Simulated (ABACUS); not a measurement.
## NiPt in ABACUS: the effect of functional

NiPt:

```
Pt Ni
1.0
     2.76309    0.00000    0.00000
     0.00000    2.76309    0.00000
     0.00000    0.00000    3.64850
Pt Ni
1 1
Direct
  0.00000 0.00000 0.00000
  0.50000 0.50000 0.50000
```

The cell comes from a database or a generator and needn't be the stable form of this composition.

The cell isn't the ideal one: volume scaled by 1.06.

Alike in all runs:

* Program: ABACUS 3.10.1
* Task: equation of state
* Potentials or basis: SG15 ONCV 1.2 PBE
* Cutoff: 1333 eV
* Density cutoff: 5333 eV
* Basis: plane waves
* k mesh: 7 × 7 × 6
* Occupations: fermi-dirac, width 0.05 eV
* Spin: collinear spin, ferromagnetic start
* Starting moments: [0.0, 1.0] μB

| functional | pressure (GPa) | moment (μB) |
| --- | --- | --- |
| LDA | -23.3 | 1.02 |
| PBEsol | -16.0 | 1.14 |
| SCAN | ? | ? |
| TPSS | -11.4 | 1.20 |

Problem. What does the run with functional SCAN give?

Solution. Pressure -14.3 GPa; moment 1.50 μB.

Caveats: the potentials were made for another functional, which shifts forces and pressure.

Wall time of the runs with 2 atoms in the input: PBEsol equation of state, 31 s; LDA equation of state, 33 s; TPSS equation of state, 82 s; SCAN equation of state, 2.3 min. They ran on 4 MPI ranks of Intel Xeon 6975P-C (Granite Rapids). This isn't a like-for-like benchmark. The hosts were shared with other jobs, which can slow a run.
